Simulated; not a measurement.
# ZnPt3: response to uniaxial strain along a

The task here is to estimate one member of a computed series from the others.

Program: an electronic-structure code. Level of theory: DFT PBEsol, scalar-relativistic, plane waves, PAW. These are calculated values, not measurements.

2 further runs of the same task are left out: 2 set aside as unsound or not needed.

## The starting structure

It takes space group Pm-3m (No. 221, cubic). The conventional cell has a = 3.875 Å, b = 3.875 Å, c = 3.875 Å, α = 90.00°, β = 90.00°, γ = 90.00°. Zn (site symmetry m-3m) has 12 Pt at 2.74 Å in its first shell of neighbours. Around Pt (site symmetry 4/mmm) lie 4 Zn at 2.74 Å and 8 Pt at 2.74 Å.

As a file:

```cif
data_structure
_symmetry_space_group_name_H-M 'P 1'
_symmetry_Int_Tables_number 1
_cell_length_a 3.8747
_cell_length_b 3.8747
_cell_length_c 3.8747
_cell_angle_alpha 90.000
_cell_angle_beta 90.000
_cell_angle_gamma 90.000
_cell_volume 58.17
loop_
_atom_site_label
_atom_site_type_symbol
_atom_site_fract_x
_atom_site_fract_y
_atom_site_fract_z
_atom_site_occupancy
Zn1 Zn 0.00000 0.00000 0.00000 1
Pt1 Pt 0.00000 0.50000 0.50000 1
Pt2 Pt 0.50000 0.00000 0.50000 1
Pt3 Pt 0.50000 0.50000 0.00000 1
```

This cell was relaxed beforehand with the same method: volume 14.54 Å³/atom, gap on the mesh none (metal).

The unstrained cell comes from an earlier run at this level (4 atoms, E(σ→0) -40433.6512 eV, gap none (metal)).

The first run:

input.yaml reads:

```yaml
crystal:
  lattice:
    - [3.8359382723, 0.0, 0.0]
    - [0.0, 3.8843718364, 0.0]
    - [0.0, 0.0, 3.8843718364]
  atoms:
    - { symbol: Zn, position: [0.0, 0.0, 0.0] }
    - { symbol: Pt, position: [0.0, 0.5, 0.5] }
    - { symbol: Pt, position: [0.5, 0.0, 0.5] }
    - { symbol: Pt, position: [0.5, 0.5, 0.0] }
basis:
  ecutwfc: 420
kpoints:
  mp_grid: { grid: [14, 14, 14] }
hamiltonian:
  xc: pbesol
scf:
  occupations: { method: gaussian, width: 0.1 }
output:
  forces: true
  stress: true
  eigenvalues: true
relax:
  adjacent_minimum: "off"
  f_tol: 0.008
  max_steps: 40
  cell: { stress_tol: 0.015, fix: [a, angles] }
```

Launch:

```
> dft run input.yaml --threads 1 --pin off --max-ram 2560MiB --backend cpu --events-out ev --progress --plain --runs-dir out
```

Among the steps run: The cell strained by -1.0 %; The cell strained by +1.0 %; At -2.0 %; At +2.0 %; Strain -3.0 %; Strain +3.0 %.

One of the session's tables, all rows but one given; the rest of the session is left out.

Lengths are those of the vectors of the cell that was run; stresses in GPa:

```
strain (%)  ΔE (meV/atom)  a (Å)  b (Å)  c (Å)
      -3.0            5.9  3.758  3.925  3.925
      -2.0            2.6  3.797  3.907  3.907
      -1.0            0.7  3.836  3.891  3.891
      +0.0            0.0  3.875  3.875  3.875
      +1.0              ?      ?      ?      ?
      +2.0            2.6  3.952  3.845  3.845
      +3.0            5.8  3.991  3.831  3.831
```

**Question.** Estimate the row for strain (%) = +1.0.

Worked estimate for «ΔE (meV/atom)». A straight line through the neighbours (0.0, 0.0) and (2.0, 2.6) gives 0.0 + (2.6 − 0.0) × (1.0 − 0.0) / (2.0 − 0.0) = 1.3; a parabola fitted to 4 rows on both sides gives 0.6.

As computed: ΔE (meV/atom): 0.7; a (Å): 3.913; b (Å): 3.860; c (Å): 3.860. In «ΔE (meV/atom)» the line misses by +0.6 and the parabola by -0.1.

ΔE is over the unstrained cell. Stress in GPa, positive in compression, on the Cartesian axes of the input. 

Wall times with 4 atoms in the input: PBEsol single point, 13 s; PBEsol cell relaxation (7 runs), 86 s to 2.6 min each. They ran on one thread of various Arm Neoverse processors. The times give a sense of scale, and aren't a controlled comparison. The hosts were shared with other jobs. The program was a development build.
